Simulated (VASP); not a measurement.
# WS2 (R3m) in VASP: notebook

Runs on WS2. Level: PBEsol+D3(BJ). Tasks: relaxation of cell and atoms, vibrations by finite differences.

All numbers are computed with VASP 6.6.1; they aren't measurements. Logs are shortened: lines on timing, memory, paths and dates and some standing lists are left out, and cuts for length are marked.

## Step 1: The crystal as given

The structure is trigonal, space group R3m (No. 160). Conventional cell: a = 3.158 Å, b = 3.158 Å, c = 18.490 Å, α = 90.00°, β = 90.00°, γ = 120.00°. W (site symmetry 3m) is surrounded by 6 S at 2.39 to 2.42 Å. Around S (site symmetry 3m) lie 3 W at 2.39 Å. S (site symmetry 3m) is surrounded by 3 W at 2.42 Å.

Measurements of this composition are mostly on another form, of space group No. 194.

## Step 2: Relaxation of cell and atoms, PBEsol+D3(BJ)

File INCAR:

```
PREC     = Accurate       # precision mode
ENCUT    = 520            # plane-wave cutoff, eV
EDIFF    = 1E-7           # SCF threshold, eV
ISMEAR   = 0              # smearing method
SIGMA    = 0.02           # smearing width, eV
LREAL    = False          # projectors in reciprocal space
LASPH    = True           # aspherical terms in the spheres
NELM     = 100            # most SCF steps
ALGO     = Normal         # electronic algorithm
ISIF     = 3              # what is computed and relaxed
LWAVE    = False          # write WAVECAR
LCHARG   = False          # write CHGCAR
GGA      = PS             # functional
IVDW     = 12             # dispersion correction
IBRION   = 2              # ionic algorithm
NSW      = 80             # ionic steps
EDIFFG   = -0.002         # ionic threshold
```

File KPOINTS:

```
regular mesh
0
Gamma
  3 3 3
```

File POSCAR:

```
WS2
1.0
    1.5790000000      0.9116360800      6.1633333300
   -1.5790000000      0.9116360800      6.1633333300
    0.0000000000     -1.8232721500      6.1633333300
W S
1 2
Direct
    0.0000000000      0.0000000000      0.0000000000
    0.2497000000      0.2497000000      0.2497000000
    0.4190000000      0.4190000000      0.4190000000
```

Potentials or basis: VASP PAW PBE potentials, release 64 (W_sv, S).

Run with:

```
cat potpaw_PBE.64/W_sv/POTCAR potpaw_PBE.64/S/POTCAR > POTCAR
mpirun -np 4 vasp_std > vasp.out
```

OUTCAR:

```text
PREC = Accurate
   ENCUT = 520
   EDIFF = 1E-7
   ISMEAR = 0
   LREAL = False
   LASPH = True
   NELM = 100
   ISIF = 3
   GGA = PS
   IVDW = 12
   IBRION = 2
   NSW = 80
   EDIFFG = -0.002
 IVDW          = 12

 ion  position               nearest neighbor table
   1  0.000  0.000  0.000-   2 2.39   2 2.39   2 2.39   3 2.42   3 2.42   3 2.42
   2  0.250  0.250  0.250-   1 2.39   1 2.39   1 2.39
   3  0.419  0.419  0.419-   1 2.42   1 2.42   1 2.42

  LATTYP: Found a trigonal (rhomboedric) cell.
 ALAT       =     6.4273633069
 COS(alpha) =     0.8792940833

  Lattice vectors:

 A1 = (   1.5790000000,   0.9116360800,   6.1633333300)
 A2 = (  -1.5790000000,   0.9116360800,   6.1633333300)
 A3 = (   0.0000000000,  -1.8232721500,   6.1633333300)

Analysis of symmetry for initial positions (statically):
=====================================================================
 Subroutine PRICEL returns:
 Original cell was already a primitive cell.

 Routine SETGRP: Setting up the symmetry group for a
 trigonal (rhombohedral) supercell.

 Subroutine GETGRP returns: Found  6 space group operations
 (whereof  6 operations were pure point group operations)
 out of a pool of 12 trial point group operations.

The static configuration has the point symmetry C_3v.

Analysis of symmetry for dynamics (positions and initial velocities):
=====================================================================
 Subroutine PRICEL returns:
 Original cell was already a primitive cell.

 Routine SETGRP: Setting up the symmetry group for a
 trigonal (rhombohedral) supercell.

 Subroutine GETGRP returns: Found  6 space group operations
 (whereof  6 operations were pure point group operations)
 out of a pool of 12 trial point group operations.

The dynamic configuration has the point symmetry C_3v.

 Subroutine INISYM returns: Found  6 space group operations
 (whereof  6 operations are pure point group operations),
 and found     1 'primitive' translations

----------------------------------------------------------------------------------------

                                     Primitive cell

  volume of cell :      53.2317

  direct lattice vectors                    reciprocal lattice vectors
     1.579000000  0.911636080  6.163333330     0.316656111  0.182821491  0.054083288
    -1.579000000  0.911636080  6.163333330    -0.316656111  0.182821491  0.054083288
     0.000000000 -1.823272150  6.163333330     0.000000000 -0.365642982  0.054083288

  length of vectors
     6.427363307  6.427363307  6.427363306     0.369621147  0.369621147  0.369621147

  position of ions in fractional coordinates (direct lattice)
     0.000000000  0.000000000  0.000000000
     0.249700000  0.249700000  0.249700000
     0.419000000  0.419000000  0.419000000

  ion indices of the primitive-cell ions
   primitive index   ion index
                 1           1
                 2           2
                 3           3

----------------------------------------------------------------------------------------

 KPOINTS: regular mesh

Automatic generation of k-mesh.
 Grid dimensions read from file:
 generate k-points for:    3    3    3

 Generating k-lattice:

  Cartesian coordinates                     Fractional coordinates (reciprocal lattice)
     0.105552037  0.060940497  0.018027763     0.333333333  0.000000000  0.000000000
    -0.105552037  0.060940497  0.018027763     0.000000000  0.333333333  0.000000000
     0.000000000 -0.121880994  0.018027763     0.000000000  0.000000000  0.333333333

  Length of vectors
     0.123207049  0.123207049  0.123207049

  Shift w.r.t. Gamma in fractional coordinates (k-lattice)
     0.000000000  0.000000000  0.000000000

 Subroutine IBZKPT returns following result:
 ===========================================

 Found      6 irreducible k-points:

 Following reciprocal coordinates:
            Coordinates               Weight
  0.000000  0.000000  0.000000      1.000000
  0.333333 -0.000000  0.000000      6.000000
  0.333333  0.333333  0.000000      6.000000
 -0.333333  0.333333  0.000000      6.000000
  0.333333  0.333333  0.333333      2.000000
 -0.333333  0.333333  0.333333      6.000000
   k-points           NKPTS =      6   k-points in BZ     NKDIM =      6   number of bands    NBANDS=     20
   number of dos      NEDOS =    301   number of ions     NIONS =      3
   total plane-waves  NPLWV = 110592
   dimension x,y,z NGX =    48 NGY =   48 NGZ =   48
   dimension x,y,z NGXF=    96 NGYF=   96 NGZF=   96
   ions per type =               1   2
   NGX,Y,Z   is equivalent  to a cutoff of  12.42, 12.42, 12.42 a.u.
   NGXF,Y,Z  is equivalent  to a cutoff of  24.83, 24.83, 24.83 a.u.
 SYSTEM =  unknown system
   PREC   = accura    normal or accurate (medium, high low for compatibility)
   ISTART =      0    job   : 0-new  1-cont  2-samecut
   ICHARG =      2    charge: 1-file 2-atom 10-const
   ISPIN  =      1    spin polarized calculation?
   LNONCOLLINEAR =      F non collinear calculations
   LSORBIT =      F    spin-orbit coupling
   LASPH  =      T    aspherical Exc in radial PAW
   ENCUT  =  520.0 eV  38.22 Ry    6.18 a.u.  11.95 11.95 11.95*2*pi/ulx,y,z
   NELM   =    100;   NELMIN=  2; NELMDL= -5     # of ELM steps
   EDIFF  = 0.1E-06   stopping-criterion for ELM
   LREAL  =      F    real-space projection
   EDIFFG = -.2E-02   stopping-criterion for IOM
   NSW    =     80    number of steps for IOM
   IBRION =      2    ionic relax: 0-MD 1-quasi-New 2-CG
   NFREE  =      1    steps in history (QN), initial steepest desc. (CG)
   ISIF   =      3    stress and relaxation
   ISYM   =      2    0-nonsym 1-usesym 2-fastsym
   POTIM  = 0.5000    time-step for ionic-motion
   TEBEG  =    0.0;   TEEND  =   0.0 temperature during run
   PSTRESS=    0.0 pullay stress
   NELECT =      26.0000    total number of electrons
   NUPDOWN=      -1.0000    fix difference up-down
   EMIN   =  10.00;   EMAX   =-10.00  energy-range for DOS
   EFERMI =   0.00;   METHOD = LEGACY
   ISMEAR =     0;   SIGMA  =   0.02  broadening in eV -4-tet -1-fermi 0-gaus
   EFERMI_NEDOS =   21; number of points for ismear=-14 and -15
   IALGO  =     38    algorithm
   IMIX   =      4    mixing-type and parameters
     AMIX     =   0.40;   BMIX     =  1.00
     AMIX_MAG =   1.60;   BMIX_MAG =  1.00
  volume/ion in A,a.u.               =      17.74       119.74
  Fermi-wavevector in a.u.,A,eV,Ry     =   1.289266  2.436359 22.615687  1.662206
  Thomas-Fermi vector in A             =   2.421169
   LORBIT       =      0    0 simple, 1 ext, 2 COOP (PROOUT), +10 PAW based schemes
   GGA     = PS    functional components
   LHFCALC =     F    Hartree Fock is set to
   AEXX    =    0.0000 exact exchange contribution
   IVDW    =    12    specifies the selected vdW correction
   LEPSILON=     F    determine dielectric tensor
   LRPA    =     F    only Hartree local field effects (RPA)
 conjugate gradient relaxation of ions
 non-spin polarized calculation
 Gauss-broadening in eV      SIGMA  =   0.02
  energy-cutoff  :      520.00
  volume of cell :       53.23
 maximum number of plane-waves:      1443
   NGX = 23   NGY = 23   NGZ = 23

--------------------------------------- Ionic step        1  -------------------------------------------

 number of electron      26.0000001 magnetization

 Free energy of the ion-electron system (eV)
  ---------------------------------------------------
  ext. energy  EPLUGINS =         0.00000000
  ---------------------------------------------------
  free energy    TOTEN  =       -25.20375589 eV

  energy without entropy =      -25.20375589  energy(sigma->0) =      -25.20375589

------------------------ aborting loop because EDIFF is reached ----------------------------------------

 Edisp (eV)   -1.15354

 E8    (eV) :    -0.7476

  FORCE on cell =-STRESS in cart. coord.  units (eV):
  Direction    XX          YY          ZZ          XY          YZ          ZX
  --------------------------------------------------------------------------------------
  -------------------------------------------------------------------------------------
  Total      -1.20551    -1.20551    -1.47533     0.00000    -0.00000     0.00000
  in kB     -36.28362   -36.28362   -44.40473     0.00000    -0.00000     0.00000
  external pressure =      -38.99 kB  Pullay stress =        0.00 kB
[... 100 lines left out ...]
  FREE ENERGIE OF THE ION-ELECTRON SYSTEM (eV)
  ---------------------------------------------------
  free  energy   TOTEN  =       -26.3765261553 eV

  energy  without entropy=      -26.3765261553  energy(sigma->0) =      -26.37652616

[... ionic steps 4 to 26 ...]

--------------------------------------- Ionic step       27  -------------------------------------------

 number of electron      26.0000000 magnetization

------------------------ aborting loop because EDIFF is reached ----------------------------------------

 Edisp (eV)   -1.21066

 E8    (eV) :    -0.7852
[... 71 lines left out ...]
  energy  without entropy=      -26.3843090256  energy(sigma->0) =      -26.38430903

--------------------------------------- Ionic step       29  -------------------------------------------

 number of electron      26.0000000 magnetization

 Free energy of the ion-electron system (eV)
  ---------------------------------------------------
  ext. energy  EPLUGINS =         0.00000000
  ---------------------------------------------------
  free energy    TOTEN  =       -25.17355760 eV

  energy without entropy =      -25.17355760  energy(sigma->0) =      -25.17355760

 E-fermi :   8.0651     XC(G=0): -11.3925

 val. band max:        7.9635194194   @ k =   0.3333   0.3333   0.3333
 cond. band min:       9.2889604060   @ k =  -0.3333   0.3333   0.0000
 fundamental gap:      1.3254409866
 Fermi energy:         8.0651238196

 k-point     1 :       0.0000    0.0000    0.0000
  band No.  band energies     occupation
      1     -66.4553      2.00000
      2     -30.8165      2.00000
      3     -30.5292      2.00000
      4     -30.5292      2.00000
      5      -7.8878      2.00000
      6      -5.6978      2.00000
[... 12 lines left out ...]
     19      15.6940      0.00000
[... 148 lines left out ...]
  FREE ENERGIE OF THE ION-ELECTRON SYSTEM (eV)
  ---------------------------------------------------
  free  energy   TOTEN  =       -26.3843093056 eV

  energy  without entropy=      -26.3843093056  energy(sigma->0) =      -26.38430931

 reached required accuracy - stopping structural energy minimisation
```

It took 4 min on 4 MPI ranks of Intel Xeon Platinum 8259CL at 2.50GHz (Skylake/Cascade Lake), shared host; peak memory 0.18 GiB.

Results:

```
Free energy                            : -26.3843 eV
Relaxed volume                         : 16.96 Å³/atom
Relaxed cell                           : a = 6.247 Å, b = 6.247 Å, c = 6.247 Å, α = 29.06°, β = 29.06°, γ = 29.06°
Space group after relaxing (to 0.05 Å) : R3m (No. 160)
Energy gained by relaxing              : 9.0 meV/atom
Ionic steps                            : 29
Pressure after relaxing                : 0.0 GPa
Band gap on the k mesh                 : 1.33 eV, indirect (least direct gap 1.93 eV)
Dispersion energy per atom             : -0.404 eV
```

Step by step:
| step | energy change (eV) | largest force (eV/Å) | pressure (GPa) | volume (Å³) |
| --- | --- | --- | --- | --- |
| 1 | 0.0000 | 0.5970 | -3.90 | 53.23 |
| 2 | 0.0676 | 1.7540 | 9.57 | 49.97 |
| 3 | -0.0192 | 0.2662 | 0.00 | 52.15 |
| 4 | -0.0192 | 0.2712 | 0.08 | 52.13 |
| 5 | -0.0205 | 0.2504 | -0.47 | 52.05 |
| 6 | -0.0208 | 0.1509 | -0.29 | 52.07 |
| 7 | -0.0226 | 0.0752 | -0.25 | 51.85 |
| 8 | -0.0243 | 0.1005 | -0.10 | 51.31 |
| 9 | -0.0253 | 0.0720 | 0.09 | 51.16 |
| 10 | -0.0265 | 0.0552 | 0.69 | 50.73 |
| 11 | -0.0270 | 0.0222 | 0.00 | 50.82 |
| 12 | -0.0270 | 0.0173 | 0.05 | 50.82 |
| 13 | -0.0270 | 0.0073 | 0.04 | 50.83 |
| 14 | -0.0270 | 0.0125 | 0.03 | 50.84 |
| 15 | -0.0270 | 0.0075 | 0.00 | 50.86 |
| 16 | -0.0270 | 0.0060 | -0.02 | 50.87 |
| 17 | -0.0270 | 0.0031 | 0.00 | 50.87 |
| 18 | -0.0270 | 0.0057 | 0.02 | 50.87 |
| 19 | -0.0270 | 0.0053 | 0.02 | 50.87 |
| 20 | -0.0270 | 0.0048 | 0.02 | 50.87 |
| 21 | -0.0270 | 0.0038 | 0.03 | 50.88 |
| 22 | -0.0270 | 0.0043 | 0.02 | 50.87 |
| 23 | -0.0270 | 0.0026 | 0.00 | 50.88 |
| 24 | -0.0270 | 0.0034 | 0.01 | 50.88 |
| 25 | -0.0270 | 0.0053 | -0.01 | 50.89 |
| 26 | -0.0270 | 0.0045 | -0.02 | 50.89 |
| 27 | -0.0270 | 0.0039 | -0.01 | 50.89 |
| 28 | -0.0270 | 0.0037 | -0.01 | 50.88 |
| 29 | -0.0270 | 0.0002 | 0.01 | 50.88 |

Final structure:
```cif
data_structure
_symmetry_space_group_name_H-M 'P 1'
_symmetry_Int_Tables_number 1
_cell_length_a 6.2465
_cell_length_b 6.2465
_cell_length_c 6.2465
_cell_angle_alpha 29.065
_cell_angle_beta 29.065
_cell_angle_gamma 29.065
_cell_volume 50.88
loop_
_atom_site_label
_atom_site_type_symbol
_atom_site_fract_x
_atom_site_fract_y
_atom_site_fract_z
_atom_site_occupancy
W1 W 0.00065 0.00065 0.00065 1
S1 S 0.24733 0.24733 0.24733 1
S2 S 0.42072 0.42072 0.42072 1
```

Caveat: the k mesh is coarse (spacing up to 0.77 Å⁻¹), so the values aren't converged; the PAW data sets were made with another functional, which shifts forces and pressure a little; spin-orbit coupling is left out, which moves the levels of the heavy elements; an odd mesh through Γ misses points on the zone boundary, where band edges often lie.

(Continued in part 2 of 2.)
